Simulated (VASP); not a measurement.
Runs of VASP 6.6.1 on TaSe2. It takes space group P-3m1 (No. 164, trigonal). Conventional cell: a = 3.510 Å, b = 3.510 Å, c = 6.600 Å, α = 90.00°, β = 90.00°, γ = 120.00°. Around Ta (site symmetry -3m) lie 6 Se at 2.60 Å. Se (site symmetry 3m) has 3 Ta at 2.60 Å as nearest neighbours. The cell is a database's computed one.

```csv
task,level,potentials or basis,spin,cell,k mesh,cutoff (eV),gap on the mesh (eV),pressure (GPa),relaxed volume (Å³/atom),largest force (eV/Å)
band structure,LDA,"VASP PAW LDA potentials, release 64 (Ta_pv, Se)",off,as given,9 × 9 × 4,520,-,-4.6,-,(c)
band structure,PBEsol,"VASP PAW PBE potentials, release 64 (Ta_pv, Se)",off,as given,9 × 9 × 4,520,-,-2.4,-,(a)
relaxation of cell and atoms,LDA,"VASP PAW LDA potentials, release 64 (Ta_pv, Se)",off,relaxed,9 × 9 × 4,600,none,0.0,(b),0.01
relaxation of cell and atoms,PBEsol,"VASP PAW PBE potentials, release 64 (Ta_pv, Se)",off,relaxed,9 × 9 × 4,600,none,0.0,21.29,0.01
band structure,LDA,"VASP PAW LDA potentials, release 64 (Ta_pv, Se)","SOC, no magnetisation",as given,7 × 7 × 3,520,-,-4.5,-,0.09
```

Alike in all rows: smearing fermi-dirac 0.05 eV.

Q: Estimate the missing entries.

A: (a) 0.06; (b) 20.45; (c) 0.13.

Caveats: spin-orbit coupling is left out, which moves the levels of the heavy elements (some runs); the PAW data sets were made with another functional, which shifts forces and pressure a little (some runs); this functional lacks dispersion, which binds the layers, so the pressure and a relaxed spacing across them are unreliable (some runs).

A k mesh can miss the band edges, and rows without SOC leave out spin-orbit coupling on Se, Ta.

A gap of «none» marks a metal or a gap under the smearing width.

Runs at the PBE level aren't shown here.

Wall-clock times with 3 atoms in the input: LDA band structure, 57 s; PBEsol band structure, 65 s; LDA band structure with spin-orbit coupling, 2.6 min; LDA cell relaxation, 3.8 min; PBEsol cell relaxation, 3.9 min. They ran on one MPI rank of Intel Xeon 6975P-C (Granite Rapids). Launch command of the longest: `mpirun -np 1 vasp_std > vasp.out`. This isn't a like-for-like benchmark. The hosts were shared with other jobs.
